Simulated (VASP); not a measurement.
A run of VASP 6.6.1 is set up as follows.

The input POSCAR:

```
SrB6
1.0
    4.1900000000      0.0000000000      0.0000000000
    0.0000000000      4.1900000000      0.0000000000
    0.0000000000      0.0000000000      4.1900000000
Sr B
1 6
Direct
    0.0000000000      0.0000000000      0.0000000000
    0.5000000000      0.7930000000      0.5000000000
    0.5000000000      0.2070000000      0.5000000000
    0.7930000000      0.5000000000      0.5000000000
    0.2070000000      0.5000000000      0.5000000000
    0.5000000000      0.5000000000      0.7930000000
    0.5000000000      0.5000000000      0.2070000000
```

File INCAR.step1:

```
ALGO = Normal
EDIFF = 1E-5
ENCUT = 520
GGA = PE
ISIF = 2
ISMEAR = 0
KPAR = 4
LASPH = True
LCHARG = False
LREAL = False
LWAVE = True
NELM = 80
PREC = Accurate
SIGMA = 0.02
```

Contents of INCAR.step2:

```
ALGO = Normal
EDIFF = 1E-6
ENCUT = 520
GGA = PE
HFSCREEN = 0.2
ISIF = 2
ISMEAR = 0
ISTART = 1
KPAR = 4
LASPH = True
LCHARG = False
LHFCALC = True
LREAL = False
LWAVE = False
NELM = 80
PREC = Accurate
PRECFOCK = Fast
SIGMA = 0.02
```

The input KPOINTS:

```
k-points
0
Gamma
  4 4 4
```

KPOINTS_OPT

```
path GXMGRX,MR
10
line-mode
reciprocal
 0.0000000000  0.0000000000  0.0000000000  G
 0.0000000000  0.5000000000  0.0000000000  X

 0.0000000000  0.5000000000  0.0000000000  X
 0.5000000000  0.5000000000  0.0000000000  M

 0.5000000000  0.5000000000  0.0000000000  M
 0.0000000000  0.0000000000  0.0000000000  G

 0.0000000000  0.0000000000  0.0000000000  G
 0.5000000000  0.5000000000  0.5000000000  R

 0.5000000000  0.5000000000  0.5000000000  R
 0.0000000000  0.5000000000  0.0000000000  X

 0.5000000000  0.5000000000  0.0000000000  M
 0.5000000000  0.5000000000  0.5000000000  R
```

Potentials or basis: VASP PAW PBE potentials, release 64 (Sr_sv, B).

Launch:

```sh
$ cat potpaw_PBE.64/Sr_sv/POTCAR potpaw_PBE.64/B/POTCAR > POTCAR
$ cp INCAR.step1 INCAR
$ mpirun -np 4 vasp_std > vasp.out
$ cp INCAR.step2 INCAR
$ mpirun -np 4 vasp_std > vasp.out
```

Problem. Predict the pressure.

Solution. 0.5 GPa.

Problem. What does it give for the largest force?

Solution. 0.747 eV/Å.

Problem. Estimate the band gap along the path.

Solution. 0.69 eV, direct.

Forces in eV/Å, atoms in the order of the input:
```
Sr   0.000  0.000  0.000
B    0.000  0.747  0.000
B    0.000 -0.747  0.000
B    0.747  0.000  0.000
B   -0.747  0.000  0.000
B    0.000  0.000  0.747
B    0.000  0.000 -0.747
```

Caveat: the PAW data sets were made with another functional, which shifts forces and pressure a little.

**The experiment to reproduce.**

From “Bulk Band Gaps in Divalent Hexaborides”, 2001, arxiv:cond-mat/0107429, for a bulk crystal of SrB6: band gap 1.15 ± 0.1 eV.

A measured gap of SrB6 is 1.15 eV (“Bulk Band Gaps in Divalent Hexaborides”, 2001, arxiv:cond-mat/0107429); the calculated 0.69 eV misses it by -0.46 eV. Spin-orbit coupling on Sr is left out. The value is that of HSE06, without temperature or zero-point motion.

Time and hardware: the HSE06 band structure behind this (7 atoms in its input) needed 8.1 min on 4 MPI ranks of Intel Xeon 6975P-C (Granite Rapids). The host was shared with other jobs, which can slow a run.
